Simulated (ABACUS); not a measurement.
# Au: equation of state with PBE

The system is Au.

```
CELL_PARAMETERS angstrom
0.00000 2.03500 2.03500
2.03500 0.00000 2.03500
2.03500 2.03500 0.00000
ATOMIC_POSITIONS crystal
Au 0.00000 0.00000 0.00000
```

| Quantity | Value |
| --- | --- |
| Program | ABACUS 3.10.1 |
| Task | equation of state |
| Functional | PBE |
| Potentials or basis | PseudoDojo NC SR 0.4.1 PBE standard |
| Cutoff | 1034 eV |
| Density cutoff | 4136 eV |
| Basis | plane waves |
| k mesh | 11 × 11 × 11 |
| Occupations | fermi-dirac, width 0.05 eV |
| Spin | no spin polarisation |

| Quantity | Value |
| --- | --- |
| Equilibrium volume | 17.91 Å³/atom (rough: see the caveat) |
| Bulk modulus | 143 GPa (rough) |

Energy against volume, from the lowest point:
| volume (Å³/atom) | energy (meV/atom) |
| --- | --- |
| 15.843 | 140.36 |
| 16.181 | 93.81 |
| 16.518 | 58.09 |
| 16.855 | 31.91 |
| 17.192 | 14.16 |
| 17.529 | 3.81 |
| 17.866 | 0.00 |

All runs of the series together: 37 s on 4 threads of Intel(R) Xeon(R) Platinum 8488C (Sapphire Rapids), on a shared host.

Caveat: the minimum lies near or beyond the end of the volumes run. The run has no spin-orbit coupling, so splittings on Au are missing.
